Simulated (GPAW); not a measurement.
**CuF2 in GPAW: the effect of target pressure**

The system is CuF2.

```
Cu F
1.0
     3.74701    0.00000    0.00000
     0.00000    3.74701    0.00000
     0.00000    0.00000    3.60731
Cu F
1 2
Direct
  0.00000 0.00000 0.00000
  0.00000 0.50000 0.00000
  0.50000 0.00000 0.00000
```

The cell comes from a database or a generator and needn't be the stable form of this composition.

Alike in all runs:

- Program: GPAW 26.7.0
- Task: relaxation of cell and atoms
- Functional: PBEsol
- Potentials or basis: PAW data sets generated in the run's folder for this functional
- Cutoff: 800 eV
- Basis: pw
- k mesh: 5 × 5 × 6
- Occupations: fermi-dirac, width 0.05 eV
- Spin: no spin polarisation

Each run relaxes the cell or the atoms first.

```tsv
target pressure	target pressure	relaxed volume (Å³/atom)
0 GPa	-	?
2 GPa	2 GPa	12.83
5 GPa	5 GPa	12.18
10 GPa	10 GPa	11.48
20 GPa	20 GPa	10.65
30 GPa	30 GPa	10.08
```

Task: What does the run with target pressure 0 GPa give?

Result: Relaxed volume 13.57 Å³/atom.

Worked out: In Murnaghan's law V^(-B') rises as a straight line in P. The other rows fit best with B' = 6.1, V0 = 13.40 Å³/atom and B0 = 39 GPa, which gives 13.40 Å³/atom at 0 GPa, against the run's 13.57.

Caveats: with these Cu and Au data sets, volumes or pressures lay over 1.5 % or 2 GPa off other programs in two to four cells of ten; the real-space grid changes only in steps as the cell moves; the volume moved by over 15 % at a fixed basis, so the end points are rough; an odd number of electrons without spin polarisation forces a metal; a magnetic or distorted state may lie lower; the run has no spin polarisation.

Timing: 6 timed runs behind this (PBEsol cell relaxation; inputs of 3 atoms) took 2.5 to 2.8 min of wall time each (median 2.7 min), on one thread of Intel Xeon Platinum 8375C (Ice Lake). The hosts were shared with other jobs, which can slow a run.
